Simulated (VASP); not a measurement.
Write the native input for VASP 6.6.1 that does the following.

```
Task                   : single point
Functional             : PBE
Potentials or basis    : VASP PAW PBE potentials, release 64 (H, Br)
Cutoff                 : 520 eV
k mesh                 : 6 × 6 × 4
Occupations            : gaussian, width 0.02 eV
Spin                   : no spin polarisation
Dipole correction      : no
Further INCAR settings : ALGO = Normal; EDIFF = 1e-06; NBANDS = 16
```

The structure of HBr lies in POSCAR:

```
HBr
1.0
    3.8226341706     -2.8611000025      0.0000000000
    3.8226341706      2.8611000025      0.0000000000
    0.0000000000      0.0000000000      5.4799909662
H Br
2 2
Direct
    0.9485791776      0.0514208224      0.6856871744
    0.0514208224      0.9485791776      0.1856871744
    0.7702377215      0.2297622785      0.4933128356
    0.2297622785      0.7702377215      0.9933128356
```

The cell comes from a database or a generator and needn't be the stable form of this composition.

The input as run:

INCAR

```
ALGO     = Normal         # electronic algorithm
EDIFF    = 1E-6           # SCF threshold, eV
ENCUT    = 520            # plane-wave cutoff, eV
GGA      = PE             # functional
ISIF     = 2              # what is computed and relaxed
ISMEAR   = 0              # smearing method
LASPH    = True           # aspherical terms in the spheres
LCHARG   = True           # write CHGCAR
LELF     = True           # ELF
LREAL    = False          # projectors in reciprocal space
LVHAR    = True         
LWAVE    = False          # write WAVECAR
NBANDS   = 16             # bands
NELM     = 80             # most SCF steps
PREC     = Accurate       # precision mode
SIGMA    = 0.02           # smearing width, eV
```

KPOINTS

```
k-points
0
Gamma
  6 6 4
```

Potentials or basis: VASP PAW PBE potentials, release 64 (H, Br).

The run is started by

```sh
$ cat potpaw_PBE.64/H/POTCAR potpaw_PBE.64/Br/POTCAR > POTCAR
$ mpirun -np 1 vasp_std > vasp.out
```

It gave:

| Item | Value |
| --- | --- |
| Pressure | 0.0 GPa |
| Largest force | 0.009 eV/Å |
| Band gap on the k mesh | 4.98 eV, indirect (least direct gap 5.03 eV) |

Wall time 44 s on 1 thread of Intel(R) Xeon(R) Platinum 8488C (Sapphire Rapids) (shared host), peak memory 0.25 GiB.
